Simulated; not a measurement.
TiRh: band structure with PBEsol

Crystal: TiRh.

```
CELL_PARAMETERS angstrom
3.11520 0.00000 0.00000
0.00000 3.11520 0.00000
0.00000 0.00000 3.11520
ATOMIC_POSITIONS crystal
Rh 0.00000 0.00000 0.00000
Ti 0.50000 0.50000 0.50000
```

The cell comes from a database or a generator and needn't be the stable form of this composition.

| Property | Result |
| --- | --- |
| Program | unnamed code |
| Task | band structure |
| Functional | PBEsol |
| Potentials or basis | built-in PAW |
| Cutoff | 420 eV (not typed: the program's choice for these potentials) |
| k mesh | 9 × 9 × 9 |
| Occupations | fermi-dirac, width 0.05 eV |
| Spin | no spin polarisation |
| Path | [["G", "X", "M", "G", "R", "X"], ["M", "R"]] |
| Points for each segment of the path | 14 |

The pressure is -8.0 GPa. The band gap on the k mesh is none (metal or under the smearing width).

Levels at the corners of the path, in eV from the Fermi level:
| point | band 12 | band 13 | band 14 | band 15 | band 16 | band 17 | band 18 | band 19 |
| --- | --- | --- | --- | --- | --- | --- | --- | --- |
| Γ | -2.35 | -2.35 | -2.35 | 0.75 | 0.75 | 2.42 | 2.42 | 2.42 |
| X | -2.64 | -2.64 | -1.71 | -1.13 | 0.26 | 0.26 | 0.46 | 1.47 |
| M | -3.63 | -0.86 | -0.09 | 0.63 | 0.63 | 1.15 | 2.31 | 2.66 |
| Γ | -2.35 | -2.35 | -2.35 | 0.75 | 0.75 | 2.42 | 2.42 | 2.42 |
| R | -1.83 | -1.83 | -1.83 | -0.80 | -0.80 | 2.37 | 2.37 | 7.97 |
| X | -2.64 | -2.64 | -1.71 | -1.13 | 0.26 | 0.26 | 0.46 | 1.47 |
| M | -3.63 | -0.86 | -0.09 | 0.63 | 0.63 | 1.15 | 2.31 | 2.66 |
| R | -1.83 | -1.83 | -1.83 | -0.80 | -0.80 | 2.37 | 2.37 | 7.97 |

Wall time 1.9 s on 2 threads of Intel(R) Xeon(R) Processor @ 2.70GHz (shared host), peak memory 0.34 GiB.

Caveat: the PAW data sets come from PBE, with cores solved anew for the run's functional, which leaves a small shift of forces and pressure.
